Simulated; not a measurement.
GeAs:

```
As Ge
1.0
    -1.84137    1.84137    2.98810
     1.84137   -1.84137    2.98810
     1.84137    1.84137   -2.98810
As Ge
1 1
Direct
  0.41595 0.41595 0.00000
  0.99805 0.99805 0.00000
```

Measurements of this composition are mostly on another form, of space group No. 12.

The cell isn't the ideal one: volume scaled by 0.96.

* Program: an electronic-structure code
* Task: relaxation of cell and atoms
* Functional: LDA
* Potentials or basis: all-electron LAPW, scalar-relativistic
* Basis error allowed: 0.001 eV/atom
* k mesh: 10 × 10 × 10
* Occupations: tetrahedron
* Spin: no spin polarisation

At the start: volume 20.26 Å³/atom.

**Question.** How do energy, volume and symmetry change on relaxing?

**Answer.** Over 5 steps the energy falls by 6.6 meV/atom and the volume is 19.49 Å³/atom (-3.8 %); space group I4mm (No. 107, to 0.05 Å).

Step by step:
```
step  energy change (eV)  largest force (eV/Å)  volume (Å³)
   1              0.0000                0.0080        40.53
   2             -0.0126                0.0328        38.69
   3             -0.0132                0.0086        39.00
   4             -0.0132                0.0026        38.99
   5             -0.0132                0.0026        38.99
```

Final structure:
```
As Ge
1.0
    -1.82565    1.82565    2.92438
     1.82565   -1.82565    2.92438
     1.82565    1.82565   -2.92438
As Ge
1 1
Direct
  0.41863 0.41863 0.00000
  0.99537 0.99537 0.00000
```

Caveat: with tetrahedron occupations forces and stress needn't match the slope of the energy.

The LDA cell relaxation behind this (2 atoms in its input) took 2.4 min of wall time on one thread of Intel Xeon at 2.7 GHz, with a peak memory of 0.48 GiB. Command: `dft run input.yaml --threads 1 --pin off --max-ram 3072MiB --backend cpu --events-out ev --progress --plain --runs-dir out`. The host was shared, and the program was a development build.
